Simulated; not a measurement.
# What is wrong with this input? (YOF)

Intended: YOF, PBE, plane waves and PAW. The input:

```yaml
crystal:
  lattice:
    - [3.83226895, 0.0, 0.0]
    - [0.0, 3.83226895, 0.0]
    - [0.0, 0.0, 5.44665878]
  atoms:
    - { symbol: "Y", position: [0.5, 0.0, 0.71147552] }
    - { symbol: "Y", position: [0.0, 0.5, 0.28852448] }
    - { symbol: O, position: [0.0, 0.0, 0.5] }
    - { symbol: O, position: [0.5, 0.5, 0.5] }
    - { symbol: F, position: [0.5, 0.5, 0.0] }
    - { symbol: F, position: [0.0, 0.0, 0.0] }
basis:
  ecutwfc: 420
kpoints:
  mp_grid: { grid: [6, 6, 4] }
hamiltonian:
  xc: pbe
scf:
  occupations: { method: gaussian, width: 0.02 }
output:
  forces: true
  stress: true
  eigenvalues: true
magnetization:
  spin_orbit: true
```

Command:

```bash
dft run input.yaml --threads 1 --pin off --max-ram 2560MiB --backend cpu --events-out ev --progress --plain --runs-dir out
```

The program printed:

```text
Error: inconsistent input (magnetization.spin_orbit, magnetization.noncollinear): true requires noncollinear: true — spin–orbit coupling acts on 2-spinor wavefunctions; set both flags
```

Question: What is wrong, and how is it cured?

Answer: The fault is spin-orbit coupling without non-collinear spin. The coupling acts on two-component spinors. The cure is the spin-orbit key removed, as no coupling was intended (to keep it, non-collinear spin must be switched on).

The change to the input:

```diff
-magnetization:
-  spin_orbit: true
```

With the mended input the run converges and gives a pressure of 3.02 GPa, a largest force of 0.070 eV/Å, a gap on the mesh of 5.15 eV.

Time of the mended run: 3.4 s on 1 thread of Intel(R) Xeon(R) Platinum 8488C (Sapphire Rapids) (shared host), peak memory 0.42 GiB.